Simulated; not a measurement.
**Strain response of CsAu**

All numbers below come from an electronic-structure code, DFT LDA, scalar-relativistic, plane waves, PAW. Run with 420 eV cutoff, 8×8×8 k-mesh, Gaussian smearing of 0.02 eV, no spin polarisation.

Starting point, cell and atoms relaxed:

```
CELL_PARAMETERS angstrom
4.04717 0.00000 0.00000
0.00000 4.04717 0.00000
0.00000 0.00000 4.04717
ATOMIC_POSITIONS crystal
Cs 0.50000 0.50000 0.50000
Au 0.00000 0.00000 0.00000
```

Deformation: uniaxial strain along a, with the lengths of b and c and the atoms relaxed and the angles held, all within the symmetry that the strain leaves. Energies are extrapolated to zero smearing. Gaps are Kohn–Sham gaps over the whole zone.

Spin-orbit coupling is left out, which matters for the bands and energies of heavy elements.

Give the structure at +2.0 %.

```
CELL_PARAMETERS angstrom
4.12812 0.00000 0.00000
0.00000 4.01164 0.00000
0.00000 0.00000 4.01164
ATOMIC_POSITIONS crystal
Cs 0.50000 0.50000 0.50000
Au 0.00000 0.00000 0.00000
```
Space group P4/mmm (123), 0.5 meV/atom over the relaxed crystal.

Cost: 7 runs of about 0.96 core-minutes in all, on Intel Xeon 6975P-C (Granite Rapids) (shared hosts).